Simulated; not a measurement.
What does this script print? It uses the DFT code, driven from Python.

The script reads `ca3geo.xyz`:
```text
5
Lattice="4.728 0.0 0.0 0.0 4.728 0.0 0.0 0.0 4.728" Properties=species:S:1:pos:R:3 pbc="T T T"
Ca    2.36400000    2.36400000    0.00000000
Ca    0.00000000    2.36400000    2.36400000
Ca    2.36400000    0.00000000    2.36400000
Ge    0.00000000    0.00000000    0.00000000
O     2.36400000    2.36400000    2.36400000
```

Script `bands.py`:
```python
"""Bands of Ca3GeO along a path through the zone."""

import dft as az
import numpy as np


def main() -> None:
    ca3geo = az.Crystal.from_extxyz("ca3geo.xyz")

    # high-symmetry points in fractions of the reciprocal vectors
    path = [
        ("G", (0.0, 0.0, 0.0)),
        ("X", (0.0, 0.5, 0.0)),
        ("M", (0.5, 0.5, 0.0)),
        ("G", (0.0, 0.0, 0.0)),
        ("R", (0.5, 0.5, 0.5)),
        ("X", (0.0, 0.5, 0.0)),
    ]
    model = (
        ca3geo.calculation()
        .functional("pbe")
        .pseudopotentials("paw")
        .kpoints(mesh=(5, 5, 5))
        .occupations("Fermi-Dirac", width=0.1)
        .band_structure([point for _, point in path], intervals=6)
        .stress()
        .band_table()
    )
    done = model.run(threads=1)
    summary = done.report

    print(f"free energy      {summary['free_energy_ev']:.5f} eV")
    print(f"per atom         {summary['free_energy_ev'] / len(done.lattice.sites):.5f} eV")
    print(f"SCF iterations   {summary['n_iterations']}  (converged: {summary['converged']})")

    # pressure is a third of the trace
    print("pressure by term (GPa)")
    for term, tensor in summary["stress_terms_gpa"].items():
        print(f"  {term:28s} {np.trace(np.array(tensor)) / 3:12.3f}")
    print(f"  {'total':28s} {np.trace(np.array(summary['stress_gpa'])) / 3:12.3f}")

    fermi = summary["fermi_energy_ev"]
    print("levels less the Fermi level (eV) at the first k-points")
    for k, levels in list(zip(summary["kpoints_frac"], summary["eigenvalues_ev"]))[:3]:
        print("k = ({:.3f}, {:.3f}, {:.3f})".format(*k))
        print("   ", " ".join(f"{e - fermi:.3f}" for e in levels))

    bands = done.band_structure()
    fermi = bands.fermi_energy_ev
    for spin, channel in enumerate(bands.channels):
        print("channel", spin, "- levels within 4 eV of the Fermi level")
        for i, (label, _) in enumerate(path):
            levels = channel.eigenvalues_ev[i * 6] - fermi
            print(f"  {label:3s}", " ".join(f"{e:7.3f}" for e in levels if abs(e) < 4))


if __name__ == "__main__":
    main()
```

```console
$ python bands.py
DeckWarning: basis.ecutwfc = 420 eV, auto-derived from the records' recommended cutoffs: set by Ca (normal level)
free energy      -10318.33017 eV
per atom         -2063.66603 eV
SCF iterations   7  (converged: True)
pressure by term (GPa)
  kinetic                          1136.840
  hartree                           941.937
  ewald                           -1937.209
  local_pseudopotential             131.044
  nonlocal_pseudopotential         -115.695
  augmentation                      102.834
  nlcc                              -78.338
  hubbard                             0.000
  exx                                 0.000
  electric_field                      0.000
  mag_constraint                      0.000
  xc                               -181.256
  dispersion                          0.000
  external_charges                    0.000
  augmentation_tail                  -0.010
  scf_correction                      0.000
  pulay_correction                    0.121
  total                               0.267
levels less the Fermi level (eV) at the first k-points
k = (0.000, 0.000, 0.000)
    -41.398 -41.288 -41.288 -23.546 -23.546 -23.546 -23.543 -23.543 -22.653 -22.653 -22.653 -22.341 -22.341 -22.341 -22.202 -22.202 -22.202 -19.142 -8.143 -4.286 -4.286 -4.286 -0.027 -0.027 -0.011 -0.011 -0.011 0.690 0.690 0.690 1.368 3.662 3.662 3.662 4.279
k = (0.000, 0.000, 0.200)
    -41.389 -41.297 -41.288 -23.547 -23.547 -23.546 -23.544 -23.543 -22.661 -22.628 -22.628 -22.349 -22.349 -22.343 -22.293 -22.218 -22.218 -18.974 -8.000 -4.631 -4.329 -4.329 -1.722 -0.493 -0.493 0.274 0.814 0.826 1.473 1.473 2.650 3.377 3.923 3.923 4.337
k = (0.000, 0.000, 0.400)
    -41.367 -41.318 -41.288 -23.549 -23.549 -23.546 -23.545 -23.542 -22.675 -22.577 -22.577 -22.423 -22.376 -22.376 -22.348 -22.241 -22.241 -18.714 -7.737 -5.116 -4.398 -4.398 -2.957 -0.867 -0.867 0.947 1.117 1.737 2.683 2.683 2.856 2.864 3.839 3.839 4.044
channel 0 - levels within 4 eV of the Fermi level
  G    -0.027  -0.027  -0.011  -0.011  -0.011   0.690   0.690   0.690   1.368   3.662   3.662   3.662
  X    -3.138  -0.915  -0.915   1.110   1.183   2.187   2.451   2.762   3.265   3.265   3.326   3.326   3.821
  M    -2.223  -2.223  -1.061   1.747   2.078   2.078   2.305   2.305   3.084   3.277   3.569   3.746
  G    -0.027  -0.027  -0.011  -0.011  -0.011   0.690   0.690   0.690   1.368   3.662   3.662   3.662
  R    -1.535  -1.535  -1.535   1.071   1.071   1.071   2.694   2.694   2.694   3.165
  X    -3.138  -0.915  -0.915   1.110   1.183   2.187   2.451   2.762   3.265   3.265   3.326   3.326   3.821
```
(Warnings from the package without file and line.)

Notes:
- Total energies depend on the potentials; only differences at equal settings carry meaning.
- Pressure is positive in compression.
- The starting cell is as deposited in a crystallographic database; the results hold for this polymorph, which needn't be the stable one.
- Gaps and levels are Kohn-Sham values on a finite set of k-points, without spin-orbit coupling.
- Cost: roughly 6 core-seconds.

(Lines on the test bed's own set-up are left out of the output.)
